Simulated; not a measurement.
**CdAg: reading a single point**

```xyz
2
Lattice="3.3163 0.0000 0.0000 0.0000 3.3163 0.0000 0.0000 0.0000 3.3163" Properties=species:S:1:pos:R:3 pbc="T T T"
Ag    0.0000    0.0000    0.0000
Cd    1.6582    1.6582    1.6582
```

Level: PBE, no spin polarisation; 420 eV; 10×10×10 Γ-centred mesh; fermi-dirac occupations (width 0.1 eV); the program, fixed geometry.

Contacts: Ag–Cd at 2.87 Å: least valence density 0.22 e/Å³ and ELF 0.19 there. Ag–Ag at 3.32 Å: least valence density 0.14 e/Å³ and ELF 0.18 there. Cd–Cd at 3.32 Å: least valence density 0.13 e/Å³ and ELF 0.20 there. Both are smooth PAW fields, read partly inside the augmentation spheres.
At the Fermi level: It is a metal, with about 0.52 states/eV a cell as the mean within 0.25 eV of the Fermi level.
Charges: Bader charges in e: Cd +0.24, Ag -0.24. In the mean Cd gives up most and Ag takes most.
Stress: The pressure is 5.6 GPa (compression positive), so with the atoms held at these fractions the cell would first expand.
Formation energy: -0.04 eV an atom against the elements' usual phases (free molecules for gases, crystals otherwise, with no correction for O₂ or N₂), too near zero to call. Relaxing would lower it.

Origin: a database entry at a rescaled volume.

The run behind this (2 atoms in its input) took 11 s on one thread (processor not recorded). The program was a development build.
